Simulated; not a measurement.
# HfSiSe: straining the crystal, a shear that moves c along a

An exercise on one series of results from a longer session: the logs are not shown, and one member is left open.

Program: an electronic-structure code. Level of theory: DFT PBEsol, scalar-relativistic, plane waves, PAW. These are calculated values, not measurements.

2 further runs of the same task are left out: 2 set aside as unsound or not needed.

### Starting point

Symmetry: P4/nmm, No. 129, tetragonal system. The conventional cell has a = 3.573 Å, b = 3.573 Å, c = 8.274 Å, α = 90.00°, β = 90.00°, γ = 90.00°. Around Hf (site symmetry 4mm) lie 5 Se at 2.73 to 3.03 Å and 4 Si at 2.77 Å. Si (site symmetry -4m2) has 4 Si at 2.53 Å and 4 Hf at 2.77 Å in its first shell of neighbours. Se (site symmetry 4mm) is surrounded by 5 Hf at 2.73 to 3.03 Å.

Coordinates:

```xyz
6
Lattice="3.5727 0.0000 0.0000 0.0000 3.5727 0.0000 0.0000 0.0000 8.2740" Properties=species:S:1:pos:R:3 pbc="T T T"
Hf    0.0000    1.7864    2.1117
Hf    1.7864    0.0000    6.1623
Si    0.0000    0.0000    0.0000
Si    1.7864    1.7864    0.0000
Se    0.0000    1.7864    5.1371
Se    1.7864    0.0000    3.1369
```

This cell was relaxed beforehand with the same method: volume 17.60 Å³/atom, gap on the mesh none (metal).

The unstrained cell was computed beforehand with the same settings: E(σ→0) = -43293.9422 eV for 6 atoms, gap none (metal).

Set-up of the first run:

Contents of input.yaml:

```yaml
crystal:
  lattice:
    - [3.5727309642, 0.0, 0.0]
    - [0.0, 3.5727309642, 0.0]
    - [0.1654793756, 0.0, 8.2739687815]
  atoms:
    - { symbol: Hf, position: [0.0, 0.5, 0.2552188351] }
    - { symbol: Hf, position: [0.5, 0.0, 0.7447811649] }
    - { symbol: Si, position: [0.0, 0.0, 0.0] }
    - { symbol: Si, position: [0.5, 0.5, 0.0] }
    - { symbol: Se, position: [0.0, 0.5, 0.620875113] }
    - { symbol: Se, position: [0.5, 0.0, 0.379124887] }
basis:
  ecutwfc: 420
kpoints:
  mp_grid: { grid: [10, 10, 4] }
hamiltonian:
  xc: pbesol
scf:
  occupations: { method: gaussian, width: 0.1 }
output:
  forces: true
  stress: true
  eigenvalues: true
relax:
  adjacent_minimum: "off"
  f_tol: 0.008
  max_steps: 40
```

Launch:

```sh
$ dft run input.yaml --threads 1 --pin off --max-ram 2560MiB --backend cpu --events-out ev --progress --plain --runs-dir out
```

Among the steps run: Strain +2.0 %; The cell strained by +4.0 %; Strain +6.0 %; The cell strained by +8.0 %; The cell strained by +12.0 %.

One table of the session follows, with a row left open; its other results are not shown here.

Lengths are those of the vectors of the cell that was run; stresses in GPa:

```
strain (%)  ΔE (meV/atom)  c (Å)
      +0.0            0.0  8.274
      +2.0              ?      ?
      +4.0            8.7  8.281
      +6.0           19.5  8.289
      +8.0           34.5  8.300
     +12.0           77.0  8.333
```

**Question.** Estimate the row for strain (%) = +2.0.

Worked estimate for «ΔE (meV/atom)». A straight line through the neighbours (0.0, 0.0) and (4.0, 8.7) gives 0.0 + (8.7 − 0.0) × (2.0 − 0.0) / (4.0 − 0.0) = 4.3; a parabola fitted to 3 rows on both sides gives 2.2.

As computed: ΔE (meV/atom): 2.2; c (Å): 8.276. In «ΔE (meV/atom)» the line misses by +2.1 and the parabola by 0.0.

ΔE is over the unstrained cell. Stress in GPa, positive in compression, on the Cartesian axes of the input. 

To keep in mind: Warnings in the runs' records: stress scf threshold loose.

Wall times with 6 atoms in the input, where recorded: PBEsol single point, 23 s on one thread of Arm Neoverse V2; PBEsol relaxation (5 runs), 91 s to 2.2 min each on one thread of Intel Xeon 6975P-C (Granite Rapids). The times give a sense of scale, and aren't a controlled comparison. The hosts were shared, so the times are rough. The program was a development build.
